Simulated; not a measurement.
**TePt: further runs on the relaxed cell**

An exercise on one series of results from a longer session: the logs are not shown, and one member is left open.

The COD entry's cell or inner coordinates are ideal or old and differ from later refinements, so a difference from it is no clean test against experiment.

Program: an electronic-structure code. Level of theory: DFT PBE+D3(BJ), scalar-relativistic, plane waves, PAW. These are calculated values, not measurements.

1 further run of the same task is left out (set aside as unsound or not needed).

### The structure to begin with

Symmetry: R-3m, No. 166, trigonal system. The conventional cell has a = 3.972 Å, b = 3.972 Å, c = 19.644 Å, α = 90.00°, β = 90.00°, γ = 120.00°. Around Te (site symmetry 3m) lie 3 Pt at 2.61 Å. Pt (site symmetry 3m) has 3 Te at 2.61 Å and 3 Pt at 2.72 Å as nearest neighbours.

Coordinates:

```cif
data_structure
_symmetry_space_group_name_H-M 'P 1'
_symmetry_Int_Tables_number 1
_cell_length_a 6.9379
_cell_length_b 6.9379
_cell_length_c 6.9379
_cell_angle_alpha 33.265
_cell_angle_beta 33.265
_cell_angle_gamma 33.265
_cell_volume 89.45
loop_
_atom_site_label
_atom_site_type_symbol
_atom_site_fract_x
_atom_site_fract_y
_atom_site_fract_z
_atom_site_occupancy
Te1 Te 0.60052 0.60052 0.60052 1
Te2 Te 0.39948 0.39948 0.39948 1
Pt1 Pt 0.87071 0.87071 0.87071 1
Pt2 Pt 0.12929 0.12929 0.12929 1
```

It is the result of an earlier relaxation at this level (volume 22.36 Å³/atom; gap on the mesh: none (metal)).

The first run:

Contents of input.yaml:

```yaml
crystal:
  lattice:
    - [1.9858203221, 1.1465138975, 6.5480036475]
    - [-1.9858203221, 1.1465138975, 6.5480036475]
    - [0.0, -2.293027795, 6.5480036475]
  atoms:
    - { symbol: Te, position: [0.6005213538, 0.6005213538, 0.6005213538] }
    - { symbol: Te, position: [0.3994786462, 0.3994786462, 0.3994786462] }
    - { symbol: Pt, position: [0.8707139636, 0.8707139636, 0.8707139636] }
    - { symbol: Pt, position: [0.1292860364, 0.1292860364, 0.1292860364] }
basis:
  ecutwfc: 420
kpoints:
  mp_grid: { grid: [12, 12, 12] }
hamiltonian:
  xc: pbesol
scf:
  occupations: { method: gaussian, width: 0.1 }
output:
  forces: true
  stress: true
  eigenvalues: true
relax:
  adjacent_minimum: "off"
  f_tol: 0.005
  max_steps: 50
  cell: { stress_tol: 0.05 }
```

Started as:

```sh
dft run input.yaml --threads 2 --pin off --max-ram 5120MiB --backend cpu --events-out ev --progress --plain --runs-dir out
```

Among the steps run: The cell under PBEsol; Relaxing with PBE; Relaxing with LDA; Relaxing with r2SCAN.

One of the session's tables, all rows but one given; the rest of the session is left out.

It belongs to the step «Relaxed cells side by side». 

| functional | a (Å) | b (Å) | c (Å) | volume (Å³/atom) |
| --- | --- | --- | --- | --- |
| PBE+D3(BJ) | 6.938 | 6.938 | 6.938 | 22.36 |
| PBEsol | ? | ? | ? | ? |
| PBE | 7.229 | 7.229 | 7.229 | 23.92 |
| LDA | 6.944 | 6.944 | 6.944 | 22.00 |
| r2SCAN | 7.255 | 7.255 | 7.255 | 23.60 |

Estimate the missing values for PBEsol.

The run gave: a (Å): 6.996; b (Å): 6.996; c (Å): 6.996; volume (Å³/atom): 22.49. In the column «a (Å)» it lies between LDA (6.944) and PBE (7.229).

Wall times with 4 atoms in the input, where recorded: LDA cell relaxation, 2 min; PBEsol cell relaxation, 2.1 min; PBE cell relaxation, 2.3 min; r2SCAN cell relaxation, 5 min. They ran on 2 threads of AMD EPYC 7R43 (Zen 3). Each time covers all that its run computed. The hosts were shared with other jobs. The program was a development build.
